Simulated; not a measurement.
Nb2O5:

```xyz
7
Lattice="6.5037 -1.9294 0.0000 6.5037 1.9294 0.0000 -0.0588 0.0000 4.0182" Properties=species:S:1:pos:R:3 pbc="T T T"
Nb    1.9019    0.0000    0.2735
Nb   11.0468    0.0000    3.7447
O     4.0375    0.0000    3.9964
O     8.9111    0.0000    0.0218
O     0.0000    0.0000    0.0000
O     1.9083    0.0000    2.0719
O    11.0404    0.0000    1.9463
```

The cell comes from a database or a generator and needn't be the stable form of this composition.

* Program: an electronic-structure code
* Task: relaxation of cell and atoms
* Functional: RPBE
* Dispersion: D4
* Potentials or basis: built-in PAW
* Cutoff: 420 eV (not typed: the program's choice for these potentials)
* k mesh: 7 × 7 × 7
* Occupations: fermi-dirac, width 0.05 eV
* Spin: no spin polarisation

At the start: volume 14.41 Å³/atom.

Where does the relaxation end?

It ends after 9 steps and the volume is 14.19 Å³/atom (-1.5 %); space group C2/m (No. 12, to 0.05 Å).

Step by step:
```csv
step,energy change (eV),largest force (eV/Å),volume (Å³)
1,0.0000,0.6290,100.84
2,-0.0336,0.1752,98.94
3,-0.0347,0.1179,99.06
4,-0.0356,0.0279,99.27
5,-0.0357,0.0248,99.33
6,-0.0357,0.0036,99.36
7,-0.0314,0.0035,99.36
8,-0.0316,0.0058,99.30
9,-0.0315,0.0058,99.30
```

Final structure:
```
CELL_PARAMETERS angstrom
6.45737 -1.91449 -0.00332
6.45737 1.91449 -0.00332
-0.06047 0.00000 4.01632
ATOMIC_POSITIONS crystal
Nb 0.14641 0.14641 0.07126
Nb 0.85359 0.85359 0.92874
O 0.31571 0.31571 0.99603
O 0.68429 0.68429 0.00397
O 0.00000 0.00000 0.00000
O 0.14930 0.14930 0.51265
O 0.85070 0.85070 0.48735
```

Caveat: the plane-wave basis is chosen anew once the cell has moved, so the energies of steps on either side of that aren't comparable; the pressure holds a Pulay correction of +0.5 GPa for the finite cutoff; the PAW data sets come from PBE, with cores solved anew for the run's functional, which leaves a small shift of forces and pressure.

Timing: the RPBE+D4 cell relaxation behind this (7 atoms in its input) took 57 s on 4 threads of Arm Neoverse V1, with a peak memory of 0.61 GiB. The command was `dft run input.yaml --threads 4 --pin off --max-ram 11264MiB --backend cpu --events-out ev --progress --plain --runs-dir out`. The host was shared, and the program was a development build.
